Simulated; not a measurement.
Geometry optimisation: input, command and trajectory.

```yaml
crystal:
  lattice:
    - [1.516256409, 0.8754110459, 5.8372602347]
    - [-1.516256409, 0.8754110459, 5.8372602347]
    - [0.0, -1.7508220919, 5.8372602347]
  atoms:
    - { symbol: Al, position: [0.806950671, 0.806950671, 0.806950671] }
    - { symbol: Al, position: [0.3066814006, 0.3066814006, 0.3066814006] }
    - { symbol: O, position: [0.9719496609, 0.9719496609, 0.9719496609] }
    - { symbol: O, position: [0.4178672342, 0.4178672342, 0.4178672342] }
    - { symbol: O, position: [0.1935500133, 0.1935500133, 0.1935500133] }
basis:
  ecutwfc: 500
kpoints:
  mp_grid: { grid: [12, 12, 12] }
hamiltonian:
  xc: r2scan
scf:
  occupations: { method: gaussian, width: 0.02 }
output:
  forces: true
  stress: true
  eigenvalues: true
relax:
  adjacent_minimum: "off"
  f_tol: 0.01
  max_steps: 30
  cell: { stress_tol: 0.1, fix: [volume] }
```

```bash
dft run input.yaml --threads 1 --pin off --max-ram 2560MiB --backend cpu --events-out ev --progress --plain --runs-dir out
```

These are results of DFT r2SCAN, scalar-relativistic, plane waves, PAW, not measurements.

The volume is held at 1.03 times that of the relaxed cell.

Of 4 frames 3 are shown, positions in Å and forces in eV/Å; the SCF threshold varies from step to step. Steps run on the plane waves of an earlier cell, with a Pulay correction in the pressure. The basis is chosen afresh for the last frame, the zero of the energies, and at times for earlier ones too; energy and pressure step there, also at an unchanged geometry.

```xyz
5
Lattice="1.5163 0.8754 5.8373 -1.5163 0.8754 5.8373 0.0000 -1.7508 5.8373" Properties=species:S:1:pos:R:3:forces:R:3 pbc="T T T" step=1 free_energy_over_end_meV_per_atom=0.11 pressure_GPa=-6.62
Al    0.0000    0.0000   14.1311    0.0000    0.0000    0.0072
Al    0.0000    0.0000    5.3705    0.0000    0.0000    0.0100
O     0.0000    0.0000   17.0206    0.0000    0.0000    0.0032
O     0.0000    0.0000    7.3176    0.0000    0.0000    0.0565
O     0.0000    0.0000    3.3894    0.0000    0.0000   -0.0775
5
Lattice="1.5157 0.8751 5.8418 -1.5157 0.8751 5.8418 0.0000 -1.7501 5.8418" Properties=species:S:1:pos:R:3:forces:R:3 pbc="T T T" step=2 free_energy_over_end_meV_per_atom=0.05 pressure_GPa=-6.58
Al    0.0000    0.0000   14.1422    0.0000    0.0000    0.0017
Al    0.0000    0.0000    5.3749    0.0000    0.0000    0.0128
O     0.0000    0.0000   17.0342    0.0000    0.0000   -0.0010
O     0.0000    0.0000    7.3238    0.0000    0.0000    0.0391
O     0.0000    0.0000    3.3912    0.0000    0.0000   -0.0532
5
Lattice="1.5145 0.8744 5.8505 -1.5145 0.8744 5.8505 0.0000 -1.7488 5.8505" Properties=species:S:1:pos:R:3:forces:R:3 pbc="T T T" step=4 free_energy_over_end_meV_per_atom=0.00 pressure_GPa=-6.48
Al    0.0000    0.0000   14.1627    0.0000    0.0000    0.0090
Al    0.0000    0.0000    5.3840    0.0000    0.0000    0.0065
O     0.0000    0.0000   17.0599    0.0000    0.0000   -0.0035
O     0.0000    0.0000    7.3359    0.0000    0.0000   -0.0089
O     0.0000    0.0000    3.3942    0.0000    0.0000   -0.0035
```

It took 110 s on 1 thread of Arm Neoverse V2, with other jobs on the host, peak memory 0.59 GiB.